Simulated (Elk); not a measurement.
# Te2Pd (Merenskyite) (P-3m1) in Elk: further runs

One crystal, Te2Pd (Merenskyite), is run at these levels: PBEsol, LDA, TB-mBJ; tasks: band structure.

Program: Elk 11.2.3 (patched build). These are calculated values, not measurements. Logs are shortened: lines on timing, memory, paths and dates and some standing lists are left out, and cuts for length are marked.

**1. The structure**

The structure is trigonal, space group P-3m1 (No. 164). Conventional cell: a = 4.037 Å, b = 4.037 Å, c = 5.126 Å, α = 90.00°, β = 90.00°, γ = 120.00°. Te (site symmetry 3m) is surrounded by 3 Pd at 2.66 Å. Pd (site symmetry -3m) is surrounded by 6 Te at 2.66 Å.

**2. Band structure, PBEsol**

Contents of elk.in:

```
tasks
  0
  21

xctype
  22

rgkmax
  8.0

gmaxvr
  14.0

lmaxapw
  10

lmaxo
  10

nrmtscf
  1.5

nempty
  8

epspot
  1e-06

epsengy
  1e-05

maxscl
  120

stype
  3

swidth
  0.001837466

tforce
  .true.

plot1d
  8 80
  0.0 0.0 0.0
  0.5 0.0 0.0
  0.3333333333 0.3333333333 0.0
  0.0 0.0 0.0
  0.0 0.0 0.5
  0.5 0.0 0.5
  0.3333333333 0.3333333333 0.5
  0.0 0.0 0.5

sppath
  './'

avec
  7.62787950205 0.00000000000 0.00000000000
  -3.81393975103 6.60593742583 0.00000000000
  0.00000000000 0.00000000000 9.68711406006

atoms
  2
  'Te.in'
  2
  0.6666666667 0.3333333333 0.7500000000   0.000 0.000 0.000
  0.3333333333 0.6666666667 0.2500000000   0.000 0.000 0.000
  'Pd.in'
  1
  0.0000000000 0.0000000000 0.0000000000   0.000 0.000 0.000

ngridk
  8 8 5
```

Contents of Te.in:

```
 'Te'                                       : spsymb
 'tellurium'                                : spname
  -52.0000                                  : spzn
   232600.5708                              : spmass
  0.277350E-06    2.3500    40.9670    600    : rminsp, rmt, rmaxsp, nrmt
  17                                        : nstsp
   1   0   1   2.00000  T                   : nsp, lsp, ksp, occsp, spcore
   2   0   1   2.00000  T
   2   1   1   2.00000  T
   2   1   2   4.00000  T
   3   0   1   2.00000  T
   3   1   1   2.00000  T
   3   1   2   4.00000  T
   3   2   2   4.00000  T
   3   2   3   6.00000  T
   4   0   1   2.00000  T
   4   1   1   2.00000  T
   4   1   2   4.00000  T
   4   2   2   4.00000  F
   4   2   3   6.00000  F
   5   0   1   2.00000  F
   5   1   1   2.00000  F
   5   1   2   2.00000  F
   1                                        : apword
    0.1500   0  F                           : apwe0, apwdm, apwve
   0                                        : nlx
   5                                        : nlorb
   0   2                                    : lorbl, lorbord
    0.1500   0  F                           : lorbe0, lorbdm, lorbve
    0.1500   1  F
   1   2                                    : lorbl, lorbord
    0.1500   0  F                           : lorbe0, lorbdm, lorbve
    0.1500   1  F
   2   2                                    : lorbl, lorbord
    0.1500   0  F                           : lorbe0, lorbdm, lorbve
    0.1500   1  F
   2   2                                    : lorbl, lorbord
    0.1500   0  F                           : lorbe0, lorbdm, lorbve
   -1.5022   0  T
   0   2                                    : lorbl, lorbord
    0.1500   0  F                           : lorbe0, lorbdm, lorbve
   -0.5594   0  T
```

Contents of Pd.in:

```
 'Pd'                                       : spsymb
 'palladium'                                : spname
  -46.0000                                  : spzn
   193991.7927                              : spmass
  0.294884E-06    2.3500    40.2224    500    : rminsp, rmt, rmaxsp, nrmt
  14                                        : nstsp
   1   0   1   2.00000  T                   : nsp, lsp, ksp, occsp, spcore
   2   0   1   2.00000  T
   2   1   1   2.00000  T
   2   1   2   4.00000  T
   3   0   1   2.00000  T
   3   1   1   2.00000  T
   3   1   2   4.00000  T
   3   2   2   4.00000  T
   3   2   3   6.00000  T
   4   0   1   2.00000  F
   4   1   1   2.00000  F
   4   1   2   4.00000  F
   4   2   2   4.00000  F
   4   2   3   6.00000  F
   1                                        : apword
    0.1500   0  F                           : apwe0, apwdm, apwve
   0                                        : nlx
   6                                        : nlorb
   0   2                                    : lorbl, lorbord
    0.1500   0  F                           : lorbe0, lorbdm, lorbve
    0.1500   1  F
   1   2                                    : lorbl, lorbord
    0.1500   0  F                           : lorbe0, lorbdm, lorbve
    0.1500   1  F
   2   2                                    : lorbl, lorbord
    0.1500   0  F                           : lorbe0, lorbdm, lorbve
    0.1500   1  F
   0   2                                    : lorbl, lorbord
    0.1500   0  F                           : lorbe0, lorbdm, lorbve
   -3.1379   0  T
   1   2                                    : lorbl, lorbord
    0.1500   0  F                           : lorbe0, lorbdm, lorbve
   -1.8352   0  T
   2   2                                    : lorbl, lorbord
    0.1500   0  F                           : lorbe0, lorbdm, lorbve
   -0.1522   0  T
```

Potentials or basis: APW+lo.

Command:

```console
> OMP_NUM_THREADS=4 elk
```

INFO.OUT:

```text
┌─────────────────────────┐
│ Elk code version 11.2.3 │
└─────────────────────────┘

All units are atomic (Hartree, Bohr, etc.)

┌─────────────────────────────────────────────────┐
│ Ground-state run starting from atomic densities │
└─────────────────────────────────────────────────┘

Lattice vectors :
   7.627879502       0.000000000       0.000000000
  -3.813939751       6.605937426       0.000000000
   0.000000000       0.000000000       9.687114060

Reciprocal lattice vectors :
  0.8237132358      0.4755710584      -0.000000000
   0.000000000      0.9511421169       0.000000000
   0.000000000      -0.000000000      0.6486127105

Unit cell volume      :    488.1268450
Brillouin zone volume :   0.5081675306

Muffin-tin inner radius fraction :   0.1000000000E-01

Nuclei treated as point charges

Species : 1 (Te)
 parameters loaded from : Te.in
 name : tellurium
 nuclear charge    :   -52.00000000
 electronic charge :    52.00000000
 atomic mass :    232600.5708
 muffin-tin radius :    2.350000000
 number of radial points in muffin-tin :    897
 inner part over the whole radius :   0.9863577299E-02
 number on inner part of muffin-tin    :    644
 approximate nuclear radius :   0.8944870508E-04
 number of mesh points to nuclear radius :    340
 atomic positions (lattice), magnetic fields (Cartesian) :
  1 :  -0.33333333  0.33333333 -0.25000000    0.00000000  0.00000000  0.00000000
  2 :   0.33333333 -0.33333333  0.25000000    0.00000000  0.00000000  0.00000000

Species : 2 (Pd)
 parameters loaded from : Pd.in
 name : palladium
 nuclear charge    :   -46.00000000
 electronic charge :    46.00000000
 atomic mass :    193991.7927
 muffin-tin radius :    2.350000000
 number of radial points in muffin-tin :    749
 inner part over the whole radius :   0.9864505007E-02
 number on inner part of muffin-tin    :    537
 approximate nuclear radius :   0.8586907259E-04
 number of mesh points to nuclear radius :    280
 atomic positions (lattice), magnetic fields (Cartesian) :
  1 :   0.00000000  0.00000000  0.00000000    0.00000000  0.00000000  0.00000000

Total number of atoms per unit cell :    3
Total muffin-tin volume :    163.0847870
 ratio of muffin-tin to unit cell volume :   0.3341032945

Spin treatment :
 spin-unpolarised

Number of Bravais lattice symmetries :   24
Number of crystal symmetries         :   12
Crystal has inversion symmetry
Real symmetric eigensolver will be used

k-point grid :      8     8     5
k-point offset :    0.000000000       0.000000000       0.000000000
k-point set is reduced with full crystal symmetry group
[... 107 lines left out ...]
 Coulomb potential           :     -30273.242173619
 nuclear-nuclear             :     -1894.0936630135
 electron-nuclear            :     -41514.211336496
 Madelung                    :     -22631.903958430
 xc potential                :     -623.75141300448
 exchange                    :     -478.11233957940
 correlation                 :     -9.1580218562820
 electron entropic           :    -0.23137568302718E-03
 total energy                :     -18633.709194075
[... 9 lines left out ...]
Charges :
 core                        :    100.0000000
 valence                     :    50.00000000
 interstitial                :    7.918195978
 muffin-tins (core leakage)
  species : 1 (Te)
   atom 1                    :    49.42868687     (  0.1662691395E-02)
   atom 2                    :    49.42868687     (  0.1662691395E-02)
  species : 2 (Pd)
   atom 1                    :    43.22443028     ( -0.2265986740E-05)
 total in muffin-tins        :    142.0818040
 total calculated charge     :    149.9966728
 total charge                :    150.0000000
 error                       :   0.3327240347E-02

RMS change in Kohn-Sham potential (target) :   0.3375918120     (  0.1000000000E-05)
Absolute change in total energy (target)   :   0.6567373603     (  0.1000000000E-04)

[... 14 loops left out; their totals and residuals stand in TOTENERGY.OUT and RMSDVS.OUT ...]

┌──────────────────┐
│ Loop number : 17 │
└──────────────────┘

Energies :
 Fermi                       :     0.29849201273262
 sum of occupied eigenvalues :     -11262.548769646
 electron kinetic            :      19636.086077395
 core electron kinetic       :      19126.781485126
 Coulomb                     :     -37780.481124858
 Coulomb potential           :     -30256.619618830
 nuclear-nuclear             :     -1894.0936630135
 electron-nuclear            :     -41555.352462981
 Madelung                    :     -22652.171315443
 xc potential                :     -642.01522821124
 exchange                    :     -479.12814874737
 correlation                 :     -9.1707478321844
 electron entropic           :    -0.55334690961895E-03
 total energy                :     -18632.694497389
[... 9 lines left out ...]
Charges :
 core                        :    100.0000000
 valence                     :    50.00000000
 interstitial                :    7.161350128
 muffin-tins (core leakage)
  species : 1 (Te)
   atom 1                    :    49.15558996     (  0.1617566156E-02)
   atom 2                    :    49.15558996     (  0.1617566156E-02)
  species : 2 (Pd)
   atom 1                    :    44.52746996     ( -0.2268858076E-05)
 total in muffin-tins        :    142.8386499
 total calculated charge     :    149.9967678
 total charge                :    150.0000000
 error                       :   0.3232167988E-02

RMS change in Kohn-Sham potential (target) :   0.2523098211E-07 (  0.1000000000E-05)
Absolute change in total energy (target)   :   0.4871777492E-05 (  0.1000000000E-04)

Convergence targets achieved

┌──────────────────┐
│ Loop number : 18 │
└──────────────────┘

Energies :
 Fermi                       :     0.29849200526343
 sum of occupied eigenvalues :     -11262.548770484
 electron kinetic            :      19636.086076665
 core electron kinetic       :      19126.781484677
 Coulomb                     :     -37780.481124830
 Coulomb potential           :     -30256.619619285
 nuclear-nuclear             :     -1894.0936630135
 electron-nuclear            :     -41555.352462445
 Madelung                    :     -22652.171315188
 xc potential                :     -642.01522786361
 exchange                    :     -479.12814873121
 correlation                 :     -9.1707478322464
 electron entropic           :    -0.55334691980370E-03
 total energy                :     -18632.694498075
[... 9 lines left out ...]
Charges :
 core                        :    100.0000000
 valence                     :    50.00000000
 interstitial                :    7.161350155
 muffin-tins (core leakage)
  species : 1 (Te)
   atom 1                    :    49.15558996     (  0.1617566160E-02)
   atom 2                    :    49.15558996     (  0.1617566160E-02)
  species : 2 (Pd)
   atom 1                    :    44.52746993     ( -0.2268856775E-05)
 total in muffin-tins        :    142.8386498
 total calculated charge     :    149.9967678
 total charge                :    150.0000000
 error                       :   0.3232167996E-02

┌──────────────────────────────┐
│ Self-consistent loop stopped │
└──────────────────────────────┘

Warning : core states of species 1 leak from the muffin-tin :   0.1617566160E-02

Wrote STATE.OUT

Warning : forces can be off the total's slope at a low rgkmax or by a GGA

Forces :
 species :    1 (Te)
  atom :    1
   Hellmann-Feynman          :    -0.00000000    0.00000000   -0.56703972
   IBS                       :     0.00000000    0.00000000    0.55223749
   total force               :    -0.00000000    0.00000000   -0.01480223
   total magnitude           :     0.01480223
  atom :    2
   Hellmann-Feynman          :     0.00000000    0.00000000    0.56703972
   IBS                       :    -0.00000000   -0.00000000   -0.55223749
   total force               :     0.00000000   -0.00000000    0.01480223
   total magnitude           :     0.01480223
 species :    2 (Pd)
  atom :    1
   Hellmann-Feynman          :    -0.00000000    0.00000000    0.00000000
   IBS                       :     0.00000000    0.00000000   -0.00000000
   total force               :     0.00000000    0.00000000    0.00000000
   total magnitude           :     0.00000000
```

Run time: 1.7 min. Hardware: 4 threads of Intel Xeon at 2.50GHz (Skylake/Cascade Lake), shared host; peak memory 0.3 GiB.

What came out:

| Item | Value |
| --- | --- |
| Free energy | -507021.4468 eV |
| Largest force | 0.761 eV/Å |
| Band gap along the path | none (metal or under the smearing width) |
| Density of states at the Fermi level | 1.97 states/eV per cell |

Forces in eV/Å, atoms in the order of the input:
```
Te   0.000  0.000 -0.761
Te   0.000  0.000  0.761
Pd   0.000  0.000  0.000
```

Levels at the corners of the path, in eV from the Fermi level:
```csv
point,band 23,band 24,band 25,band 26,band 27,band 28
Γ,-0.22,-0.22,0.84,0.84,1.74,2.92
M,-3.28,-3.02,-2.52,0.12,2.37,3.68
K,-1.89,-1.89,-1.64,-0.38,-0.38,3.87
Γ,-0.22,-0.22,0.84,0.84,1.74,2.92
A,-0.90,-0.86,-0.86,1.85,1.85,4.49
L,-3.07,-2.32,-0.39,0.39,1.24,4.69
H,-3.44,-2.75,-2.75,2.42,2.42,7.17
A,-0.90,-0.86,-0.86,1.85,1.85,4.49
```

Caveat: spin-orbit coupling is left out, which moves the levels of the heavy elements; the cell's inner coordinates are idealised or old, which leaves forces on the atoms; forces at this basis size can be off by some per cent; some core charge leaks from the spheres.

**3. Band structure, LDA**

elk.in, as its differences from that of step 2:

```diff
@@ -5,3 +5,3 @@
 xctype
-  22
+  3
```

Te.in is that of step 2.

Pd.in is that of step 2.

Potentials or basis: APW+lo.

Command:

```console
> OMP_NUM_THREADS=4 elk
```

INFO.OUT:

```text
┌─────────────────────────┐
│ Elk code version 11.2.3 │
└─────────────────────────┘

All units are atomic (Hartree, Bohr, etc.)

┌─────────────────────────────────────────────────┐
│ Ground-state run starting from atomic densities │
└─────────────────────────────────────────────────┘

Lattice vectors :
   7.627879502       0.000000000       0.000000000
  -3.813939751       6.605937426       0.000000000
   0.000000000       0.000000000       9.687114060

Reciprocal lattice vectors :
  0.8237132358      0.4755710584      -0.000000000
   0.000000000      0.9511421169       0.000000000
   0.000000000      -0.000000000      0.6486127105

Unit cell volume      :    488.1268450
Brillouin zone volume :   0.5081675306

Muffin-tin inner radius fraction :   0.1000000000E-01

Nuclei treated as point charges

Species : 1 (Te)
 parameters loaded from : Te.in
 name : tellurium
[... 252 lines left out ...]
 correlation                 :     -14.363821129430
 electron entropic           :    -0.54908678482784E-03
 total energy                :     -18624.961947444
[... 9 lines left out ...]
Charges :
 core                        :    100.0000000
 valence                     :    50.00000000
 interstitial                :    7.115080565
 muffin-tins (core leakage)
  species : 1 (Te)
   atom 1                    :    49.17584699     (  0.1638512324E-02)
   atom 2                    :    49.17584699     (  0.1638512324E-02)
  species : 2 (Pd)
   atom 1                    :    44.53322545     ( -0.2268821259E-05)
 total in muffin-tins        :    142.8849194
 total calculated charge     :    149.9967262
 total charge                :    150.0000000
 error                       :   0.3273831087E-02

┌──────────────────────────────┐
│ Self-consistent loop stopped │
└──────────────────────────────┘

Warning : core states of species 1 leak from the muffin-tin :   0.1638512324E-02

Wrote STATE.OUT

Forces :
 species :    1 (Te)
  atom :    1
   Hellmann-Feynman          :    -0.00000000   -0.00000000   -0.54345506
   IBS                       :     0.00000000    0.00000000    0.53163463
   total force               :     0.00000000   -0.00000000   -0.01182043
   total magnitude           :     0.01182043
  atom :    2
   Hellmann-Feynman          :     0.00000000   -0.00000000    0.54345506
   IBS                       :    -0.00000000    0.00000000   -0.53163463
   total force               :     0.00000000    0.00000000    0.01182043
   total magnitude           :     0.01182043
 species :    2 (Pd)
  atom :    1
   Hellmann-Feynman          :    -0.00000000   -0.00000000   -0.00000000
   IBS                       :     0.00000000    0.00000000    0.00000000
   total force               :    -0.00000000   -0.00000000    0.00000000
   total magnitude           :     0.00000000
```

Run time: 84 s. Hardware: 4 threads of Intel Xeon at 2.50GHz (Skylake/Cascade Lake), shared host; peak memory 0.29 GiB.

What came out:

```
Free energy                          : -506811.0334 eV
Largest force                        : 0.608 eV/Å
Band gap along the path              : none (metal or under the smearing width)
Density of states at the Fermi level : 1.95 states/eV per cell
```

Forces in eV/Å, atoms in the order of the input:
```
Te   0.000  0.000 -0.608
Te   0.000  0.000  0.608
Pd   0.000  0.000  0.000
```

Levels at the corners of the path, in eV from the Fermi level:
```csv
point,band 22,band 23,band 24,band 25,band 26,band 27,band 28,band 29
Γ,-2.39,-0.22,-0.22,0.84,0.84,1.72,2.97,5.08
M,-3.39,-3.26,-3.01,-2.53,0.13,2.36,3.73,5.84
K,-3.55,-1.87,-1.87,-1.63,-0.38,-0.38,3.90,6.68
Γ,-2.39,-0.22,-0.22,0.84,0.84,1.72,2.97,5.08
A,-1.95,-0.92,-0.86,-0.86,1.85,1.85,4.54,5.38
L,-3.39,-3.05,-2.30,-0.39,0.40,1.22,4.73,5.12
H,-3.73,-3.42,-2.73,-2.73,2.40,2.40,7.14,7.27
A,-1.95,-0.92,-0.86,-0.86,1.85,1.85,4.54,5.38
```

Caveat: spin-orbit coupling is left out, which moves the levels of the heavy elements; the cell's inner coordinates are idealised or old, which leaves forces on the atoms; some core charge leaks from the spheres.

**4. Band structure, TB-mBJ**

elk.in, as its differences from that of step 3:

```diff
@@ -5,3 +5,3 @@
 xctype
-  3
+  100 208 12
 
@@ -25,5 +25,2 @@
 
-epspot
-  1e-06
-
 epsengy
@@ -40,3 +37,9 @@
 
-tforce
+mixtype
+  1
+
+beta0
+  0.15
+
+metagga
   .true.
```

Te.in is that of step 3.

Pd.in is that of step 3.

Command:

```console
> OMP_NUM_THREADS=4 elk
```

Run time: 23 min. Hardware: 4 threads of Intel Xeon at 2.50GHz (Skylake/Cascade Lake), shared host; peak memory 0.66 GiB.

It converged, with:

| Quantity | Value |
| --- | --- |
| Band gap along the path | none (metal or under the smearing width) |
| Density of states at the Fermi level | 1.96 states/eV per cell |

Levels at the corners of the path, in eV from the Fermi level:
```tsv
point	band 22	band 23	band 24	band 25	band 26	band 27	band 28	band 29
Γ	-2.54	-0.24	-0.24	0.72	0.72	1.78	3.25	5.75
M	-3.51	-3.28	-2.95	-2.50	0.09	2.28	3.85	6.18
K	-3.72	-1.97	-1.97	-1.58	-0.38	-0.38	4.10	6.85
Γ	-2.54	-0.24	-0.24	0.72	0.72	1.78	3.25	5.75
A	-1.89	-0.92	-0.92	-0.85	1.74	1.74	4.89	5.56
L	-3.57	-3.18	-2.29	-0.32	0.30	1.26	5.03	5.40
H	-3.66	-3.60	-2.92	-2.92	2.38	2.38	7.37	7.37
A	-1.89	-0.92	-0.92	-0.85	1.74	1.74	4.89	5.56
```

Caveat: this is a model potential without an energy functional, so only levels have meaning; spin-orbit coupling is left out, which moves the levels of the heavy elements; the cell's inner coordinates are idealised or old, which leaves forces on the atoms; some core charge leaks from the spheres.

**5. Overview**

```csv
level,epspot,tforce,mixtype,beta0,metagga,largest force (eV/Å)
PBEsol,1e-06,yes,-,-,-,0.76
LDA,1e-06,yes,-,-,-,0.61
TB-mBJ,-,-,1,0.15,yes,-
```

Alike in all rows: task band structure; potentials or basis APW+lo; no spin polarisation; cell as given; k mesh 8 × 8 × 5; smearing fermi-dirac 0.05 eV; rgkmax 8.

Caveats: spin-orbit coupling is left out, which moves the levels of the heavy elements; the cell's inner coordinates are idealised or old, which leaves forces on the atoms; some core charge leaks from the spheres; forces at this basis size can be off by some per cent (some runs); this is a model potential without an energy functional, so only levels have meaning (some runs).

Compare energies only between runs with the same functional and basis.
